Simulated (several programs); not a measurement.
# HgBr (I4/mmm) from semi-empirical methods to plane-wave DFT

A 4-atom cell of HgBr started from a crystallographic database, relaxed with r2SCAN+rVV10 in the unnamed code, was computed with several methods. The symmetry is I4/mmm (No. 139, tetragonal); conventional cell a = 4.606 Å, c = 11.261 Å, 29.86 Å³ an atom. Around Hg lie 1 Hg at 2.58 Å and 1 Br at 2.58 Å; around Br lie 1 Hg at 2.58 Å. Calculated for a static, non-magnetic cell.

```cif
data_structure
_symmetry_space_group_name_H-M 'I4/mmm'
_symmetry_Int_Tables_number 139
_cell_length_a 4.6057
_cell_length_b 4.6057
_cell_length_c 11.2609
_cell_angle_alpha 90.000
_cell_angle_beta 90.000
_cell_angle_gamma 90.000
_cell_volume 238.88
loop_
_atom_site_label
_atom_site_type_symbol
_atom_site_symmetry_multiplicity
_atom_site_Wyckoff_symbol
_atom_site_fract_x
_atom_site_fract_y
_atom_site_fract_z
_atom_site_occupancy
Hg1 Hg 4 e 0.00000 0.00000 0.11446 1
Br1 Br 4 e 0.00000 0.00000 0.34400 1
```

Gaps and times are for a single point on this cell; volume and bulk modulus come from each method's own relaxation or energy curve at fixed shape, which is too stiff where a cell has free coordinates or axes. Times are rough, from shared hosts (AMD EPYC 9R45 96-Core Processor; Arm Neoverse N1; Arm Neoverse V2), and each method has its own mesh and cell size. A double dagger marks a value from a curve with shape and coordinates held. A star marks a curve whose lowest point is an end point. PM6 (MOPAC), PM7 (MOPAC), GFN1-xTB (tblite), GFN2-xTB (tblite) treat a cluster of cells at its zone centre, which samples few k points: where these miss a band edge, the gap comes out too large for that reason alone. Gaps from k meshes are read at a limited set of points (mesh, symmetry points, PBE's band edges), so each method's own least gap may be somewhat smaller. xTB and the PM methods were fitted mostly to molecules, and can miss a solid's gap by electronvolts. Minimal bases can be far off for gaps. Times of the plane-wave ladder aren't listed, since it ran on unlike processors and cards. Curves at held shape can't give the bulk modulus of a layered or molecular crystal, so none is listed. GLLB-SC's gap includes the derivative discontinuity. G0W0 is at finite bands, cutoff and mesh. d marks a direct gap, i an indirect one (no mark: not told apart), a dash a value that wasn't computed or didn't pass its checks.

```json
{"method": "PBE-D3(BJ)", "kind": "semilocal", "gap (eV)": "–", "own volume (Å³/atom)": "30.50", "bulk modulus (GPa)": "–", "atoms computed": "4", "processor time": "–"}
{"method": "r2SCAN+rVV10", "kind": "semilocal", "gap (eV)": "–", "own volume (Å³/atom)": "29.86", "bulk modulus (GPa)": "–", "atoms computed": "4", "processor time": "–"}
{"method": "PBE-D4", "kind": "semilocal", "gap (eV)": "–", "own volume (Å³/atom)": "30.50", "bulk modulus (GPa)": "–", "atoms computed": "4", "processor time": "–"}
{"method": "GFN1-xTB (tblite)", "kind": "tight binding", "gap (eV)": "2.38", "own volume (Å³/atom)": "31.35‡", "bulk modulus (GPa)": "–", "atoms computed": "cluster", "processor time": "–"}
{"method": "GFN1-xTB (DFTB+)", "kind": "tight binding", "gap (eV)": "2.51 i", "own volume (Å³/atom)": "–", "bulk modulus (GPa)": "–", "atoms computed": "4", "processor time": "–"}
{"method": "light PBE (260 eV and a coarse mesh)", "kind": "light plane-wave", "gap (eV)": "1.84 i", "own volume (Å³/atom)": "–", "bulk modulus (GPa)": "–", "atoms computed": "4", "processor time": "0.78 s"}
{"method": "GFN2-xTB (tblite)", "kind": "tight binding", "gap (eV)": "2.54", "own volume (Å³/atom)": "–", "bulk modulus (GPa)": "–", "atoms computed": "cluster", "processor time": "–"}
{"method": "PM7 (MOPAC)", "kind": "semi-empirical", "gap (eV)": "7.02", "own volume (Å³/atom)": "30.05‡", "bulk modulus (GPa)": "–", "atoms computed": "cluster", "processor time": "–"}
{"method": "PM6 (MOPAC)", "kind": "semi-empirical", "gap (eV)": "4.69", "own volume (Å³/atom)": "–", "bulk modulus (GPa)": "–", "atoms computed": "cluster", "processor time": "–"}
{"method": "PBE", "kind": "semilocal", "gap (eV)": "1.84 i", "own volume (Å³/atom)": "–", "bulk modulus (GPa)": "–", "atoms computed": "4", "processor time": "–"}
{"method": "r2SCAN", "kind": "semilocal", "gap (eV)": "2.18 i", "own volume (Å³/atom)": "–", "bulk modulus (GPa)": "–", "atoms computed": "4", "processor time": "–"}
{"method": "PBE/SZV (CP2K)", "kind": "small basis", "gap (eV)": "2.21 i", "own volume (Å³/atom)": "–", "bulk modulus (GPa)": "–", "atoms computed": "4", "processor time": "–"}
{"method": "PBE/DZVP (CP2K)", "kind": "small basis", "gap (eV)": "1.80 i", "own volume (Å³/atom)": "32.52*‡", "bulk modulus (GPa)": "–", "atoms computed": "4", "processor time": "–"}
{"method": "LDA", "kind": "semilocal", "gap (eV)": "1.70 i", "own volume (Å³/atom)": "–", "bulk modulus (GPa)": "–", "atoms computed": "4", "processor time": "–"}
{"method": "GLLB-SC (GPAW)", "kind": "model potential", "gap (eV)": "2.94", "own volume (Å³/atom)": "–", "bulk modulus (GPa)": "–", "atoms computed": "4", "processor time": "–"}
{"method": "PBE+SOC", "kind": "semilocal", "gap (eV)": "1.83 i", "own volume (Å³/atom)": "–", "bulk modulus (GPa)": "–", "atoms computed": "4", "processor time": "–"}
{"method": "G0W0@r2SCAN (140 eV screening cutoff)", "kind": "many-body", "gap (eV)": "3.27", "own volume (Å³/atom)": "–", "bulk modulus (GPa)": "–", "atoms computed": "4", "processor time": "–"}
{"method": "G0W0@PBE (120 eV screening cutoff)", "kind": "many-body", "gap (eV)": "2.99", "own volume (Å³/atom)": "–", "bulk modulus (GPa)": "–", "atoms computed": "4", "processor time": "–"}
{"method": "HSE06", "kind": "hybrid", "gap (eV)": "2.73 i", "own volume (Å³/atom)": "–", "bulk modulus (GPa)": "–", "atoms computed": "4", "processor time": "–"}
{"method": "PBE0", "kind": "hybrid", "gap (eV)": "3.40 i", "own volume (Å³/atom)": "–", "bulk modulus (GPa)": "–", "atoms computed": "4", "processor time": "–"}
```

Against HSE06 (2.73 eV) and with closed or daggered gaps left aside, the nearest gap at the points sampled is that of GFN2-xTB (tblite) (-0.19 eV) and the farthest that of PM7 (MOPAC) (+4.29 eV). HSE06 is only a yardstick of convenience, and nearness to it can be luck.

Runs without a result: PBE/single zeta (GPAW) (single point).

Only the rows marked +SOC include spin-orbit coupling.
